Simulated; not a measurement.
# Troubleshooting: Gd2Mo2C3

The cell (7 atoms) is Gd2Mo2C3 as a measured crystal structure (space group C2/m). Source: COD entry 8102897, which need not be the ambient phase.

Level of theory: DFT, PBE, PAW, plane waves, scalar-relativistic.

```yaml
crystal:
  lattice:
    - [5.935, -1.67875, 0.0]
    - [5.935, 1.67875, 0.0]
    - [-2.25906, 0.0, 5.29373]
  atoms:
    - { symbol: Gd, position: [0.39147, 0.39147, 0.18063], spin: 7.0 }
    - { symbol: Gd, position: [0.60853, 0.60853, 0.81937], spin: -7.0 }
    - { symbol: Mo, position: [0.15766, 0.15766, 0.3259], spin: 2.0 }
    - { symbol: Mo, position: [0.84234, 0.84234, 0.6741], spin: -2.0 }
    - { symbol: C, position: [0.2512, 0.2512, 0.732] }
    - { symbol: C, position: [0.7488, 0.7488, 0.268] }
    - { symbol: C, position: [0.0, 0.0, 0.0] }
magnetization:
  spin_polarized: true
hamiltonian:
  xc: pbe
  pseudopotentials: { kind: paw }
basis:
  ecutwfc: 420
kpoints:
  mp_grid: { grid: [6, 6, 4] }
scf:
  occupations: { method: fermi_dirac, width: 0.1 }
  lower_state_search: "off"
  algorithm: density_mixing
  max_iter: 40
  mixing: { algorithm: anderson, ndim: 1, beta: 1.0, preconditioner: kerker }
output:
  forces: true
  stress: true
```

The starting density is a sum of atomic densities.

Only one magnetic start was run, with no search, so the state need not be the lowest.

Command:
```sh
dft run input.yaml --threads 2 --pin off --max-ram 5120MiB --backend cpu --events-out ev --progress --plain --runs-dir out
```

Wall time and machine: 4.2 min on 2 threads of AMD EPYC 9R45 96-Core Processor, on a shared host, peak memory 0.75 GiB.

```json
{"iteration": "1", "Harris–Foulkes energy + 29346 (eV)": "0.4034", "largest residual (eV)": "2.25e+02", "M (μB)": "0.00", "absolute moment (μB)": "10.25"}
{"iteration": "2", "Harris–Foulkes energy + 29346 (eV)": "7.8924", "largest residual (eV)": "7.28e+01", "M (μB)": "0.00", "absolute moment (μB)": "14.98"}
{"iteration": "3", "Harris–Foulkes energy + 29346 (eV)": "14.0201", "largest residual (eV)": "2.67e+01", "M (μB)": "0.00", "absolute moment (μB)": "15.39"}
{"iteration": "4", "Harris–Foulkes energy + 29346 (eV)": "14.7344", "largest residual (eV)": "1.99e+01", "M (μB)": "0.00", "absolute moment (μB)": "15.36"}
{"iteration": "5", "Harris–Foulkes energy + 29346 (eV)": "15.3809", "largest residual (eV)": "1.56e+01", "M (μB)": "0.00", "absolute moment (μB)": "15.31"}
{"iteration": "6", "Harris–Foulkes energy + 29346 (eV)": "15.6194", "largest residual (eV)": "1.02e+01", "M (μB)": "0.00", "absolute moment (μB)": "15.21"}
{"iteration": "8", "Harris–Foulkes energy + 29346 (eV)": "14.5137", "largest residual (eV)": "5.41e-01", "M (μB)": "0.00", "absolute moment (μB)": "14.71"}
{"iteration": "12", "Harris–Foulkes energy + 29346 (eV)": "14.3944", "largest residual (eV)": "1.34e-01", "M (μB)": "0.00", "absolute moment (μB)": "14.25"}
{"iteration": "15", "Harris–Foulkes energy + 29346 (eV)": "13.2592", "largest residual (eV)": "2.10e+00", "M (μB)": "0.00", "absolute moment (μB)": "14.22"}
{"iteration": "18", "Harris–Foulkes energy + 29346 (eV)": "-2400.8409", "largest residual (eV)": "7.00e+03", "M (μB)": "0.00", "absolute moment (μB)": "0.03"}
{"iteration": "19", "Harris–Foulkes energy + 29346 (eV)": "-5618.2909", "largest residual (eV)": "6.87e+03", "M (μB)": "0.00", "absolute moment (μB)": "0.01"}
{"iteration": "22", "Harris–Foulkes energy + 29346 (eV)": "-2518.7633", "largest residual (eV)": "6.86e+03", "M (μB)": "0.00", "absolute moment (μB)": "0.00"}
{"iteration": "26", "Harris–Foulkes energy + 29346 (eV)": "-2522.8495", "largest residual (eV)": "6.87e+03", "M (μB)": "0.00", "absolute moment (μB)": "0.00"}
{"iteration": "29", "Harris–Foulkes energy + 29346 (eV)": "-5839.8042", "largest residual (eV)": "6.87e+03", "M (μB)": "0.00", "absolute moment (μB)": "0.00"}
{"iteration": "33", "Harris–Foulkes energy + 29346 (eV)": "-5847.6904", "largest residual (eV)": "6.88e+03", "M (μB)": "0.00", "absolute moment (μB)": "0.00"}
{"iteration": "36", "Harris–Foulkes energy + 29346 (eV)": "-2518.2500", "largest residual (eV)": "6.89e+03", "M (μB)": "0.00", "absolute moment (μB)": "0.00"}
{"iteration": "37", "Harris–Foulkes energy + 29346 (eV)": "-5850.3411", "largest residual (eV)": "6.89e+03", "M (μB)": "0.00", "absolute moment (μB)": "0.00"}
{"iteration": "38", "Harris–Foulkes energy + 29346 (eV)": "-2518.0422", "largest residual (eV)": "6.89e+03", "M (μB)": "0.00", "absolute moment (μB)": "0.00"}
{"iteration": "39", "Harris–Foulkes energy + 29346 (eV)": "-5850.7029", "largest residual (eV)": "6.89e+03", "M (μB)": "0.00", "absolute moment (μB)": "0.00"}
{"iteration": "40", "Harris–Foulkes energy + 29346 (eV)": "-2518.0769", "largest residual (eV)": "6.89e+03", "M (μB)": "0.00", "absolute moment (μB)": "0.00"}
```

The run ends with: did not converge after 40 iterations: dr2 = 6.89e3 (threshold 1.00e-7), under the density mixer `anderson` [...]

Q: What is the cause, and what cures it?

A: The run falls into a cycle of 2 steps and the residual stays around 7e+03 eV: the energy estimate swings by 3300 eV, as each step overshoots and the next one undoes it. The setting at fault is “linear mixing, β 1.0, Kerker”: with the default settings (MSR1 mixing, preconditioner Kerker) the same cell converges in 17 iterations, antiferromagnetic, site moments Gd1 6.85, Gd2 -6.85, Mo3 0.00, Mo4 0.00 μB, total 0.00 μB per cell, no gap on the k-mesh. Simple mixing is stable only while β stays under 2 divided by the largest eigenvalue of the (preconditioned) dielectric matrix; here it overshoots. Changes that cure it: mixing history raised to 8 (18 iterations). Converges, but to another state than the default run: a switch to direct minimisation allowed after 20 iterations, with a limit of 100 (40 iterations, a free energy 734 meV/atom higher, forces change by up to 0.108 eV/Å, pressure 0.6 GPa against 0.8, moments Gd1 1.24, Gd2 -6.86, Mo3 0.01, Mo4 0.00 μB against Gd1 6.85, Gd2 -6.85, Mo3 0.00, Mo4 0.00). Makes the iteration stable but too slow for the limit: β lowered to 0.25 (not converged after 40 iterations). No help: preconditioner removed (cycles, last residual 4e+04 eV).
